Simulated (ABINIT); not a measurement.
SrNbO3, 5 atoms in the cell. Symmetry: Pm-3m, No. 221, cubic system. Conventional cell: a = 4.070 Å, b = 4.070 Å, c = 4.070 Å, α = 90.00°, β = 90.00°, γ = 90.00°. Around Nb (site symmetry m-3m) lie 6 O at 2.03 Å. Around Sr (site symmetry m-3m) lie 12 O at 2.88 Å. O (site symmetry 4/mmm) has 2 Nb at 2.03 Å as nearest neighbours. The cell comes from a database or a generator and needn't be the stable form of this composition.

| Property | Result |
| --- | --- |
| Program | ABINIT 10.8.3 (patched build) |
| Task | optical spectrum |
| Functional | LDA |
| Potentials or basis | PseudoDojo NC SR LDA v0.4.1 standard |
| Cutoff | 952 eV |
| k mesh | 8 × 8 × 8, shifted |
| Occupations | fermi-dirac, width 0.05 eV |
| Spin | no spin polarisation |
| Bands in the sums | 26 |
| Broadening (eV) | 0.1 |
| Scissor shift (eV) | 0 |
| Tensor components | [11] |

Potentials or basis: PseudoDojo NC SR LDA v0.4.1 standard.

Run with:

```sh
$ abinit run.abi > log 2>&1
$ optic optic.abi > optic.log 2>&1
```

Hardware: 1 thread of Arm Neoverse V2 (shared host).

Task: How long does it take, and how much memory?

Result: It took 5 min on 1 thread of Arm Neoverse V2, with other jobs on the host, peak memory 1.2 GiB. Counts: scf iterations 15, mpi ranks 1, k points 20, bands 25, plane waves 4533.
